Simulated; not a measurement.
## In2Ni3S2 at several levels of theory

One geometry, relaxed with PBE, and single points on it; plane waves with PAW potentials, scalar-relativistic unless the row names spin-orbit coupling. No spin polarisation. Meshes are on the primitive cell of 7 atoms. Gaps are the least over mesh and band path; pressure is positive in compression. Smearing is Gaussian, 0.10 eV.

```
In Ni S
1.0
     2.71842    1.56948    4.54837
    -2.71842    1.56948    4.54837
     0.00000   -3.13896    4.54837
In Ni S
2 3 2
Cartesian
  0.0000 0.0000 6.8226
  0.0000 0.0000 0.0000
  1.3592 0.7847 2.2742
  -1.3592 0.7847 2.2742
  0.0000 -1.5695 2.2742
  0.0000 0.0000 9.8748
  0.0000 0.0000 3.7703
```

```
level cutoff (eV) k mesh gap (eV) pressure (GPa) rough cost with bands (core-min)
  PBE          420  12×12×12         0             0.0                                 7
```

**Question.** What does PBEsol give on the same cell?

**Answer.**
| level | cutoff (eV) | k mesh | gap (eV) | pressure (GPa) | rough cost with bands (core-min) |
| --- | --- | --- | --- | --- | --- |
| PBEsol | 420 | 12×12×12 | 0 | -5.5 | 7 |

Hardware for the timed runs behind this: 2 threads of Arm Neoverse V1. The hosts were shared with other jobs. The program was a development build.
